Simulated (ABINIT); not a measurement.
# SiO2 (R32) in ABINIT: convergence with k mesh

Aim: find how far k mesh must go before the results for SiO2 settle, at RPBE. This setting moves, with any that are tied to it; all else stays.

Everything below comes from runs of ABINIT 10.8.3 (patched build). Logs are shortened: lines on timing, memory, paths and dates and some standing lists are left out, and cuts for length are marked. The log counts tension as positive stress, the text compression.

## 1. The structure

Symmetry: R32, No. 155, trigonal system. Conventional cell: a = 7.951 Å, b = 7.951 Å, c = 7.850 Å, α = 90.00°, β = 90.00°, γ = 120.00°. Si (site symmetry 2) has 4 O at 1.61 to 1.62 Å as nearest neighbours. Around O (site symmetry 2) lie 2 Si at 1.61 Å. O (site symmetry 2) has 2 Si at 1.62 Å as nearest neighbours.

The cell comes from a database or a generator and needn't be the stable form of this composition.

## 2. With k mesh 1 × 1 × 1

run.abi

```
# Pseudopotentials
pp_dirpath "./"
pseudos "Si.upf, O.upf"

# Structure
acell 3*1.0
rprim
     7.5127424507     4.3374838763     4.9445488723
    -7.5127424507     4.3374838763     4.9445488723
     0.0000000000    -8.6749677526     4.9445488723
ntypat 2
znucl 14 8
natom 9
typat 1 1 1 2 2 2 2 2 2
xred
     0.2843290800     0.5000000000     0.7156709200
     0.5000000000     0.7156709200     0.2843290800
     0.7156709200     0.2843290800     0.5000000000
     0.3335183350     0.6664816650     0.0000000000
     0.6664816650     0.0000000000     0.3335183350
     0.0000000000     0.3335183350     0.6664816650
     0.6905117700     0.5000000000     0.3094882300
     0.5000000000     0.3094882300     0.6905117700
     0.3094882300     0.6905117700     0.5000000000

# Plane-wave basis
ecut 42.0

# k points
kptopt 1
ngkpt 1 1 1
nshiftk 1
shiftk 0.0 0.0 0.0

# Exchange and correlation
ixc 15

# Bands and occupations
nband 30
occopt 3
tsmear 0.00183747

# SCF cycle
nstep 100
tolvrs 1.0e-10

# Output
iomode 3
prtwf 0
prtden 0
prteig 0
prtebands 0
enunit 1
```

Potentials or basis: PseudoDojo NC SR PBE v0.4.1 standard.

Started as:

```
> abinit run.abi > log 2>&1
```

Wall time 12 s (1 thread of Arm Neoverse V2, shared host); peak memory 0.12 GiB.

Results (log left out):

```yaml
Free_energy: -3058.5408 eV
Pressure: 4.8 GPa
Largest_force: 0.350 eV/Å
Band_gap_on_the_k_mesh: 5.73 eV, direct
Valence_electrons_inside_the_program's_atomic_spheres: Si 2.36; O 6.58, 6.56
```

## 3. With k mesh 2 × 2 × 2

Changes to run.abi since step 2:

```diff
@@ -30,3 +30,3 @@
 kptopt 1
-ngkpt 1 1 1
+ngkpt 2 2 2
 nshiftk 1
```

Potentials or basis: PseudoDojo NC SR PBE v0.4.1 standard.

Started as:

```
> mpirun --bind-to none -np 4 abinit run.abi > log 2>&1
```

It took 13 s on 4 MPI ranks of Arm Neoverse V2, shared host; peak memory 0.48 GiB.

It converged, with:

```yaml
Free_energy: -3060.1145 eV
Pressure: 4.5 GPa
Largest_force: 0.396 eV/Å
Band_gap_on_the_k_mesh: 5.89 eV, direct
Valence_electrons_inside_the_program's_atomic_spheres: Si 2.37; O 6.56, 6.54
```

## 4. With k mesh 3 × 3 × 3

Changes to run.abi since step 3:

```diff
@@ -30,3 +30,3 @@
 kptopt 1
-ngkpt 2 2 2
+ngkpt 3 3 3
 nshiftk 1
```

Started as:

```
> mpirun --bind-to none -np 4 abinit run.abi > log 2>&1
```

It took 40 s on 4 MPI ranks of Arm Neoverse V2, shared host; peak memory 0.52 GiB.

The run converged. Its results:

```yaml
Free_energy: -3060.1401 eV
Pressure: 4.5 GPa
Largest_force: 0.397 eV/Å
Band_gap_on_the_k_mesh: 5.89 eV, direct
Valence_electrons_inside_the_program's_atomic_spheres: Si 2.37; O 6.56, 6.54
```

## 5. With k mesh 4 × 4 × 4

Changes to run.abi since step 4:

```diff
@@ -30,3 +30,3 @@
 kptopt 1
-ngkpt 3 3 3
+ngkpt 4 4 4
 nshiftk 1
```

Potentials or basis: PseudoDojo NC SR PBE v0.4.1 standard.

Started as:

```
> mpirun --bind-to none -np 4 abinit run.abi > log 2>&1
```

run.abo:

```text
.Version 10.8.3 of ABINIT
 Symmetries : space group R3 2 (#155); Bravais hR (rhombohedral)
================================================================================
 Values of the parameters that define the memory need of the present run
     intxc =       0    ionmov =       0      iscf =       7    lmnmax =       6
     lnmax =       6     mgfft =      60  mpssoang =       3    mqgrid =    3001
     natom =       9  nloc_mem =       1    nspden =       1   nspinor =       1
    nsppol =       1      nsym =       6    n1xccc =    2501    ntypat =       2
    occopt =       3   xclevel =       2
       mpw =       12589          nfft =      216000          nkpt =          13
================================================================================
================================================================================

--------------------------------------------------------------------------------
------------- Echo of variables that govern the present computation ------------
--------------------------------------------------------------------------------
 -outvars: echo values of preprocessed input variables --------
            acell      1.0000000000E+00  1.0000000000E+00  1.0000000000E+00 Bohr
              amu      2.80855000E+01  1.59994000E+01
             ecut      4.20000000E+01 Hartree
           enunit           1
              ixc          15
         kptrlatt        4    0    0      0    4    0      0    0    4
          kptrlen      3.99406818E+01
            natom           9
            nband          30
            ngfft          60      60      60
             nkpt          13
            nstep         100
             nsym           6
           ntypat           2
           occopt           3
           prtden           0
        prtebands           0
           prteig           0
            prtwf           0
            rprim      7.5127424507E+00  4.3374838763E+00  4.9445488723E+00
                      -7.5127424507E+00  4.3374838763E+00  4.9445488723E+00
                       0.0000000000E+00 -8.6749677526E+00  4.9445488723E+00
          spgroup         155
           tolvrs      1.00000000E-10
           tsmear      1.83747000E-03 Hartree
            typat      1  1  1  2  2  2  2  2  2
           xangst     -8.5741529095E-01 -1.4850868471E+00  3.9248138695E+00
                      -8.5741529095E-01  1.4850868471E+00  3.9248138695E+00
                       1.7148305819E+00 -3.9654674270E-17  3.9248138695E+00
                      -1.3237197229E+00  2.2952976184E+00  2.6165425796E+00
                       2.6496459083E+00 -1.2739016547E-03  2.6165425796E+00
                      -1.3259261853E+00 -2.2940237168E+00  2.6165425796E+00
                       7.5739327631E-01  1.3118436359E+00  3.9248138695E+00
                       7.5739327631E-01 -1.3118436359E+00  3.9248138695E+00
                      -1.5147865526E+00  0.0000000000E+00  3.9248138695E+00
            xcart     -1.6202800761E+00 -2.8064074143E+00  7.4168233085E+00
                      -1.6202800761E+00  2.8064074143E+00  7.4168233085E+00
                       3.2405601521E+00 -7.4936473982E-17  7.4168233085E+00
                      -2.5014677438E+00  4.3374838763E+00  4.9445488723E+00
                       5.0071050973E+00 -2.4073252388E-03  4.9445488723E+00
[... 201 lines left out ...]
    9     -0.39755224872588    -0.00000000000000    -0.00000000000000
 frms,max,avg= 1.7691969E-01 3.9755225E-01   0.000E+00  0.000E+00  0.000E+00 e/A
 length scales=  1.000000000000  1.000000000000  1.000000000000 bohr
              =  0.529177210544  0.529177210544  0.529177210544 angstroms
 Fermi (or HOMO) energy (eV) =   2.49391   Average Vxc (eV)=  -7.57002
 Eigenvalues (   eV  ) for nkpt=  13  k points:
 kpt#   1, nband= 30, wtk=  0.01563, kpt=  0.0000  0.0000  0.0000 (reduced coord)
 -20.69753  -19.14591  -19.14591  -18.71909  -18.55646  -18.55646   -9.66710   -9.66710
  -7.03162   -6.34170   -6.34170   -5.96586   -5.05906   -3.95795   -3.95795   -3.21646
  -3.15837   -3.15837   -3.09053   -2.22480   -2.22480   -1.76777   -1.76777   -1.44090
   4.44828    8.00486    8.04493    8.17612    8.17612    8.97160
 prteigrs : prtvol=0 or 1, do not print more k-points.

--- !EnergyTerms
iteration_state     : {dtset: 1, }
comment             : Components of total free energy in Hartree
kinetic             :  7.35584609122329E+01
hartree             :  5.33797753667781E+01
xc                  : -3.04864996224775E+01
Ewald energy        : -5.12177978140823E+01
psp_core            :  3.23735540572472E+00
local_psp           : -1.46064435782322E+02
non_local_psp       : -1.48649636492737E+01
internal            : -1.12458105183420E+02
'-kT*entropy'       :  3.75982039814122E-15
total_energy        : -1.12458105183420E+02
total_energy_eV     : -3.06014093663720E+03
band_energy         : -1.43802778374317E+01
...

 Cartesian components of stress tensor (hartree/bohr^3)
  sigma(1 1)= -1.48646151E-04  sigma(3 2)=  0.00000000E+00
  sigma(2 2)= -1.48646151E-04  sigma(3 1)=  0.00000000E+00
  sigma(3 3)= -1.62591148E-04  sigma(2 1)=  0.00000000E+00

-Cartesian components of stress tensor (GPa)         [Pressure=  4.5101E+00 GPa]
- sigma(1 1)= -4.37332074E+00  sigma(3 2)=  0.00000000E+00
- sigma(2 2)= -4.37332074E+00  sigma(3 1)=  0.00000000E+00
- sigma(3 3)= -4.78359672E+00  sigma(2 1)=  0.00000000E+00

== END DATASET(S) ==============================================================
================================================================================

 -outvars: echo values of variables after computation  --------
            acell      1.0000000000E+00  1.0000000000E+00  1.0000000000E+00 Bohr
           etotal     -1.1245810518E+02
            fcart      1.5869036666E-03  2.7485977773E-03 -1.0425101429E-19
                       1.5869036666E-03 -2.7485977773E-03 -5.4785357032E-20
                      -3.1738073332E-03  6.6902116819E-21  1.2963934587E-19
                      -6.0573890090E-03 -6.8087601057E-20  9.4061361414E-20
                       3.0286945045E-03  5.2458527623E-03  5.2774223026E-19
                       3.0286945045E-03 -5.2458527623E-03  6.6541378284E-19
                       3.8655801679E-03  6.6953812515E-03  2.5340840668E-19
                       3.8655801679E-03 -6.6953812515E-03 -8.9727542444E-19
                      -7.7311603358E-03 -6.1940646914E-19 -6.1395333131E-19
            rprim      7.5127424507E+00  4.3374838763E+00  4.9445488723E+00
                      -7.5127424507E+00  4.3374838763E+00  4.9445488723E+00
                       0.0000000000E+00 -8.6749677526E+00  4.9445488723E+00
           strten     -1.4864615074E-04 -1.4864615079E-04 -1.6259114792E-04
                       0.0000000000E+00  0.0000000000E+00  0.0000000000E+00
           xangst     -8.5741529095E-01 -1.4850868471E+00  3.9248138695E+00
                      -8.5741529095E-01  1.4850868471E+00  3.9248138695E+00
                       1.7148305819E+00 -3.9654674270E-17  3.9248138695E+00
                      -1.3237197229E+00  2.2952976184E+00  2.6165425796E+00
                       2.6496459083E+00 -1.2739016547E-03  2.6165425796E+00
                      -1.3259261853E+00 -2.2940237168E+00  2.6165425796E+00
                       7.5739327631E-01  1.3118436359E+00  3.9248138695E+00
                       7.5739327631E-01 -1.3118436359E+00  3.9248138695E+00
                      -1.5147865526E+00  0.0000000000E+00  3.9248138695E+00
             xred      2.8432908000E-01  5.0000000000E-01  7.1567092000E-01
                       5.0000000000E-01  7.1567092000E-01  2.8432908000E-01
                       7.1567092000E-01  2.8432908000E-01  5.0000000000E-01
                       3.3351833500E-01  6.6648166500E-01  4.6451579592E-19
                       6.6648166500E-01  5.5975667027E-17  3.3351833500E-01
                       5.5975667027E-17  3.3351833500E-01  6.6648166500E-01
                       6.9051177000E-01  5.0000000000E-01  3.0948823000E-01
                       5.0000000000E-01  3.0948823000E-01  6.9051177000E-01
                       3.0948823000E-01  6.9051177000E-01  5.0000000000E-01
 Calculation completed.
```

Run time: 79 s. Hardware: 4 MPI ranks of Arm Neoverse V2, shared host; peak memory 0.56 GiB.

Results:

```
Free energy                                           : -3060.1409 eV
Pressure                                              : 4.5 GPa
Largest force                                         : 0.398 eV/Å
Band gap on the k mesh                                : 5.89 eV, direct
Valence electrons inside the program's atomic spheres : Si 2.37; O 6.56, 6.54
```

## 6. Result

```csv
k mesh,"energy less the tightest run, at zero smearing (meV/atom)",pressure (GPa),largest force (eV/Å),gap on the mesh (eV),SCF cycles,CPU time (s)
1 × 1 × 1,177.80,4.81,0.350,5.732,17,12
2 × 2 × 2,2.94,4.50,0.396,5.885,16,50
3 × 3 × 3,0.09,4.51,0.397,5.889,16,160
4 × 4 × 4,0.00,4.51,0.398,5.889,16,320
```

Against the tightest run, the energy stays within 1 meV/atom from 3 × 3 × 3 on; the pressure stays within 0.1 GPa from 2 × 2 × 2 on; the largest force stays within 0.005 eV/Å from 2 × 2 × 2 on; the gap on the mesh stays within 0.01 eV from 2 × 2 × 2 on. Meshes of other sizes hit other points, so gaps and Fermi surfaces needn't settle smoothly. The tightest run that finished is the yardstick and may itself not be fully converged.

Caveats: the potentials were made for another functional, which shifts forces and pressure.
